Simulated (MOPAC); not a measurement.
# How the settings of MOPAC move a run on Cd₂TeSe

Simulated with MOPAC 23.2.5. This is a test of settings. The cell began as a database structure and was relaxed with r2SCAN in plane waves (unnamed code). It may be hypothetical. All runs are without spin polarisation.

It is trigonal, R3m (No. 160); conventional cell a = 4.491 Å, c = 21.990 Å, 32.00 Å³ an atom. Cd has 1 Se at 2.65 Å and 3 Te at 2.80 Å; Cd has 3 Se at 2.71 Å and 1 Te at 2.84 Å; Te has 4 Cd at 2.80–2.84 Å; Se has 4 Cd at 2.65–2.71 Å.

The base run uses PM7 on a cluster of 108 atoms.

```
PM7 1SCF GRADIENTS AUX(PRECISION=6) THREADS=1
crystal as a cluster of 3x3x1 conventional cells

Cd 2.245338 1 1.296346 1 -14.544498 1
Cd 2.245338 1 1.296346 1 -3.777842 1
Te 2.245338 1 1.296346 1 -0.939499 1
Se 2.245338 1 1.296346 1 -11.891125 1
Cd 0.000000 1 5.185385 1 -14.544498 1
Cd 0.000000 1 5.185385 1 -3.777842 1
Te 0.000000 1 5.185385 1 -0.939499 1
Se 0.000000 1 5.185385 1 -11.891125 1
Cd 0.000000 1 2.592693 1 -7.214383 1
Cd 0.000000 1 2.592693 1 -18.438071 1
Te 0.000000 1 2.592693 1 -15.599728 1
Se 0.000000 1 2.592693 1 -4.561011 1
Cd 0.000000 1 -0.000000 1 -21.874612 1
Cd 0.000000 1 -0.000000 1 -11.107956 1
Te 0.000000 1 -0.000000 1 -8.269613 1
Se 0.000000 1 -0.000000 1 -19.221239 1
Cd -2.245338 1 9.074424 1 -14.544498 1
Cd -2.245338 1 9.074424 1 -3.777842 1
Te -2.245338 1 9.074424 1 -0.939499 1
Se -2.245338 1 9.074424 1 -11.891125 1
Cd -2.245338 1 6.481731 1 -7.214383 1
Cd -2.245338 1 6.481731 1 -18.438071 1
[... 73 lines left out ...]
Se 6.736013 1 6.481731 1 -4.561011 1
Cd 6.736013 1 3.889039 1 -21.874612 1
Cd 6.736013 1 3.889039 1 -11.107956 1
Te 6.736013 1 3.889039 1 -8.269613 1
Se 6.736013 1 3.889039 1 -19.221239 1
Cd 4.490675 1 10.370770 1 -7.214383 1
Cd 4.490675 1 10.370770 1 -18.438071 1
Te 4.490675 1 10.370770 1 -15.599728 1
Se 4.490675 1 10.370770 1 -4.561011 1
Cd 4.490675 1 7.778078 1 -21.874612 1
Cd 4.490675 1 7.778078 1 -11.107956 1
Te 4.490675 1 7.778078 1 -8.269613 1
Se 4.490675 1 7.778078 1 -19.221239 1
Tv -6.736013 1 11.667116 1 -0.000000 1
Tv 13.472025 1 0.000000 1 0.000000 1
Tv 0.000000 1 -0.000000 1 -21.990343 1
```

Command: `mopac run.mop`. It took 7.2 s on 1 thread of Arm Neoverse N1, on a shared host, peak memory 0.037 GiB.

It converged with a gap of 4.47 eV. MOPAC's gap is a Hartree-Fock orbital gap, usually far wider than a measured one, and its energy is the heat of formation.

Each further run moved one setting: method (Hamiltonian); CUTOFP (reach of the lattice sums in Å); cluster (size of the cluster in conventional cells). Changes are from the base run, which isn't itself converged in every setting; energies of another Hamiltonian, functional, basis or charge aren't compared.

```tsv
setting	how it ended	gap change (eV)	energy change (meV/atom)	time (s)
method = MNDO	refused	–	–	0.06
method = MNDOD	refused	–	–	0.06
CUTOFP = 10	converged	0.05	-0.9	4.2
method = PM6-ORG	refused	–	–	0.06
method = PM8 (poor on purpose)	refused	–	–	0.06
cluster = 1x1x1 (poor on purpose)	refused	–	–	0.06
```

With method = MNDO nothing was computed: the Hamiltonian has no parameters for an element here. With method = MNDOD nothing was computed: the Hamiltonian has no parameters for an element here. With method = PM6-ORG nothing was computed: the Hamiltonian has no parameters for an element here. With method = PM8 nothing was computed: the Hamiltonian has no parameters for an element here. With cluster = 1x1x1 nothing was computed: the program stopped at its input check.

The end of the log, shortened, for method = MNDO:

```
          CARTESIAN COORDINATES
    NO.       ATOM           X           Y           Z
 DATA ARE NOT AVAILABLE FOR ELEMENT NO. 48
          SOME ELEMENTS HAVE BEEN SPECIFIED FOR WHICH
          NO PARAMETERS ARE AVAILABLE.  CALCULATION STOPPED.
          Parameters for some elements are missing
           Empirical Formula: Cd54 Te27 Se27  =   108 atoms
 *     Error and normal termination messages reported in this calculation     *
 * Parameters for some elements are missing                                   *
 * JOB ENDED NORMALLY                                                         *
 TOTAL JOB TIME:             0.01 SECONDS
 == MOPAC DONE ==
```

Spin-orbit coupling is left out, which matters wherever the heavy atoms make up the band edges.
